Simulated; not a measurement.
# Relativity in HfOs

```yaml
crystal:
  lattice:
    - [3.23900, 0.00000, 0.00000]
    - [0.00000, 3.23900, 0.00000]
    - [0.00000, 0.00000, 3.23900]
  atoms:
    - { symbol: Hf, position: [0.00000, 0.00000, 0.00000] }
    - { symbol: Os, position: [0.50000, 0.50000, 0.50000] }
```

Atoms are numbered in the order listed.

The cell is COD entry 1523505, as deposited and not checked against the literature; nothing was relaxed.

One fixed cell is solved with PBE by LAPW (all electrons) under different relativistic treatments. Pressure is positive in compression.

Settings: a Γ-centred 13×13×13 k mesh, Fermi–Dirac smearing of 0.08 eV, basis error target 0.5 meV/atom, no spin polarisation.

```
                                             setting  P (GPa)
                                 scalar-relativistic     4.65
                                    non-relativistic        ?
                            with spin–orbit coupling     4.69
scalar-relativistic, inner shells corrected to Dirac     4.73
```

Task: Give the missing entry: row "non-relativistic", column "P (GPa)".

Result: 20.74.

Time and hardware: 4 timed runs behind this (inputs of 2 atoms) needed 36 s to 9.3 min of wall time each, on one thread (processor not recorded). The program was a development build.
